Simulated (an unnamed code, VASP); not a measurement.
## CdO (Monteponite): VASP beside the unnamed code

```
CELL_PARAMETERS angstrom
0.00000 2.34950 2.34950
2.34950 0.00000 2.34950
2.34950 2.34950 0.00000
ATOMIC_POSITIONS crystal
Cd 0.00000 0.00000 0.00000
O 0.50000 0.50000 0.50000
```

Alike in both runs: task band structure; functional PBE0; k mesh 5 × 5 × 5; occupations fermi-dirac, width 0.05 eV; no spin polarisation.

|  | VASP | unnamed code |
| --- | --- | --- |
| version | VASP 6.6.1 | unnamed code |
| potentials or method | VASP PAW PBE potentials, release 64 (Cd, O) | unnamed-code PAW |
| plane-wave cutoff (eV) | 520 | 420 |
| valence electrons in the cell | 18 | 26 |

```csv
,VASP,unnamed code,unnamed code less VASP
gap on the k mesh at the Fermi level (eV),1.70,1.73,+0.034
least direct gap on the mesh (eV),2.93,2.98,+0.055
gap along the band path (eV),1.58,1.60,+0.022
pressure (GPa),2.1,0.5,-1.59
```

The functional is the same, so the differences come from potentials, cutoffs and numerics. The two sets of potentials don't hold the same shells in valence.

Caveats: the k mesh is coarse (spacing up to 0.46 Å⁻¹), so the values aren't converged, least of all with exact exchange; the PAW data sets were made with another functional, which shifts forces and pressure a little (VASP); the mesh misses the band edges, which the band path finds closer together (VASP); the k mesh misses the band edges, so the gap on the mesh is wider than the one along the path (unnamed code); the pressure holds a Pulay correction of +0.6 GPa for the finite cutoff (unnamed code); the PAW data sets come from PBE, with cores solved anew for the run's functional, which leaves a small shift of forces and pressure (unnamed code); the thresholds are loose for stress (unnamed code).

Cost of the runs:

|  | VASP | unnamed code |
| --- | --- | --- |
| wall time | not given | 50 s |
| run on | 1 core | 2 threads |
| processor | AMD EPYC 9R45 (Zen 5) | Arm Neoverse V2 |
| launch command | `mpirun -np 1 vasp_std > vasp.out` | `dft run input.yaml --threads 2 --pin off --max-ram 5632MiB --backend cpu --events-out ev --progress --plain --runs-dir out` |

Each run was timed once on a host shared with other jobs, which can slow it. A run may also have computed things that aren't shown. The unnamed code was a development build. These times show the scale of the cost.
